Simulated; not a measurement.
## How much do the gradients of Ta₅N₆ depend on the method?

Cell: an entry of the Crystallography Open Database (COD), its atoms then relaxed with PBE in this cell.

Space group P6_3/mcm (No. 193); a = 5.1760, c = 10.3530 Å, γ = 120.00°.

```
site  Wyckoff  site symmetry       x       y       z
 Ta1       4d            3.2  0.3333  0.6667  0.0000
 Ta5       6g            m2m  0.3248  0.0000  0.2500
   N      12k            ..m  0.3377  0.0000  0.6215
```

One atom of each set is listed.

First run. Level of theory: DFT, PBE, plane waves and PAW, scalar-relativistic, 420 eV cutoff, Γ-centred 8×8×4 k-points, Fermi–Dirac smearing 0.05 eV.

| site | V_zz (10²¹ V/m²) | η |
| --- | --- | --- |
| Ta1 | -0.52 | 0.00 |
| Ta5 | -9.40 | 0.16 |
| N | -0.72 | 0.99 |

Second run. The same atoms and settings, except that the functional is LDA.

**Question.** Given the first result, estimate the second.

**Answer.** 

| site | V_zz | η | change of V_zz |
| --- | --- | --- | --- |
| Ta1 | -0.051 | 0.00 | +0.47 |
| Ta5 | -9.32 | 0.11 | +0.08 |
| N | 0.75 | 0.93 | – |

The largest change of V_zz along a kept axis is on Ta1, from -0.52 to -0.051. In per cent, |V_zz| changes by -1 on Ta (all sites that start above 2). On N the largest principal value lies along another axis in the second run, so the two V_zz can't be compared directly.

The run finds no gap above 0.1 eV (a metal, or nearly one), so the gradients can move by 10 % or more with the k-mesh. Without spin–orbit coupling the gradients at and beside Ta can be off by some per cent, at some sites by more.
For the first run: At this cell the PBE pressure is 7 GPa, so with PBE the cell would grow if it were relaxed. With these PAW files V_zz is typically within 2 to 3 % of all-electron values, but misses above 10 % occur on Ta.
For the second run: At this cell the LDA pressure is -8 GPa, so with LDA the cell would shrink if it were relaxed. The largest force is 0.3 eV/Å, so the atoms aren't at the calculated equilibrium and relaxing them would move these values.

Of two timed runs behind this (inputs of 22 atoms), the shorter needed 8.4 s of wall time and the longer 13 s, on 4 threads of AMD EPYC 9R45 (Zen 5). Launch command: `dft run input.yaml --threads 4 --pin off --max-ram 8192MiB --backend cpu --events-out ev --progress --plain --runs-dir out`. The hosts were shared, and the program was a development build.
